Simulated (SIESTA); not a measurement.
TaRu:

```
Ta Ru
1.0
     3.05300    0.00000    0.00000
     0.00000    3.05300    0.00000
     0.00000    0.00000    3.38900
Ta Ru
1 1
Cartesian
  1.5265 1.5265 1.6945
  0.0000 0.0000 0.0000
```

* Program: SIESTA 5.4.2
* Task: single point
* Functional: PBE
* Potentials or basis: PseudoDojo 0.4 standard (PBE files)
* Basis: DZP (energy shift 0.003 Ry; two zetas on semicore shells)
* Grid cutoff: 800 Ry
* Energy shift: 0.003 Ry
* k mesh: 9 × 9 × 8
* Occupations: fermi-dirac, width 0.05 eV
* Spin: no spin polarisation

On this cell: pressure 5.2 GPa; largest force under 0.003 eV/Å; band gap on the k mesh none (metal or under the smearing width).

The same run follows on a disturbed copy (atoms moved at random, drawn with an rms of 0.05 Å):

```
CELL_PARAMETERS angstrom
3.05300 0.00000 0.00000
0.00000 3.05300 0.00000
0.00000 0.00000 3.38900
ATOMIC_POSITIONS crystal
Ta 0.50184 0.50885 0.48468
Ru 0.00102 0.99335 0.99641
```

What does the disturbed cell give?

The energy (extrapolated to zero smearing) moves by +6.1 meV/atom; pressure 5.5 GPa; largest force 0.408 eV/Å; band gap on the k mesh none (metal or under the smearing width).

Forces on the atoms (eV/Å):
```
Ta  -0.017 -0.304  0.269
Ru   0.016  0.305 -0.270
```

Stress tensor (GPa, compression positive):
```
 5.53  0.01  0.00
 0.01  5.30 -0.08
 0.00 -0.08  5.82
```

Caveats: short orbitals over semicore shells can move pressures by several GPa; the basis of atomic orbitals isn't converged, which shifts pressures, moduli and gaps.

Run times: of two timed runs behind this (PBE single point; inputs of 2 atoms), the shorter needed 3.2 min of wall time and the longer 3.9 min, on one thread of AMD EPYC 7R43 (Zen 3). Launch command of the longer: `siesta TaRu.fdf > TaRu.out 2>&1`. The hosts were shared with other jobs.
